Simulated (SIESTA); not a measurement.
**DyN under changes of volume**

One of the cells (15.046 Å³/atom); the others are scaled copies at fixed shape and fractional positions:

```
CELL_PARAMETERS angstrom
0.00000 2.46874 2.46874
2.46874 0.00000 2.46874
2.46874 2.46874 0.00000
ATOMIC_POSITIONS crystal
Dy 0.00000 0.00000 0.00000
N 0.50000 0.50000 0.50000
```

```yaml
Program: SIESTA 5.4.2
Functional: PBE
Potentials_or_basis: PseudoDojo 0.4 standard with PseudoDojo 3+ lanthanides (4f in the core) (PBE files)
Basis: DZP (energy shift 0.002 Ry)
Grid_cutoff: 800 Ry
Energy_shift: 0.002 Ry
k_mesh: 9 × 9 × 9
Occupations: fermi-dirac, width 0.05 eV
Spin: collinear spin, ferromagnetic start
Starting_moments: "[5.0, 0.0] μB"
```

```csv
volume (Å³/atom),energy over the lowest point (meV/atom),pressure (GPa)
13.866,34.71,12.6
14.161,?,?
14.456,3.77,4.5
15.046,0.00,-2.2
15.341,6.66,-5.0
15.636,18.24,-7.6
```

Q: What does the run at 14.161 Å³/atom give?

A: Energy over the lowest point 15.54 meV/atom; pressure 8.3 GPa.

Worked out: A Birch-Murnaghan fit of order 3 (a polynomial in V^(-2/3)) to the other rows has its minimum at 14.84 Å³/atom with B0 = V·E''(V) = 161 GPa and B' = 4.3. It gives 15.47 meV/atom at 14.161 Å³/atom, against the run's 15.54, and -dE/dV = 8.3 GPa, against 8.3.

Energies are extrapolated to zero smearing.

Caveats: the magnetic or orbital state may not be the lowest; semicore shells carry a single zeta, which can move pressures by several GPa and volumes by a few percent; the basis of atomic orbitals isn't converged, which shifts pressures, moduli and gaps.

Cost: 6 timed runs behind this (PBE single point; inputs of 2 atoms) took 3.1 to 3.4 min of wall time each (median 3.2 min), on one thread of Arm Neoverse V1. Launch command of the longest: `siesta < DyN.fdf > DyN.out 2>&1`. The hosts were shared with other jobs.
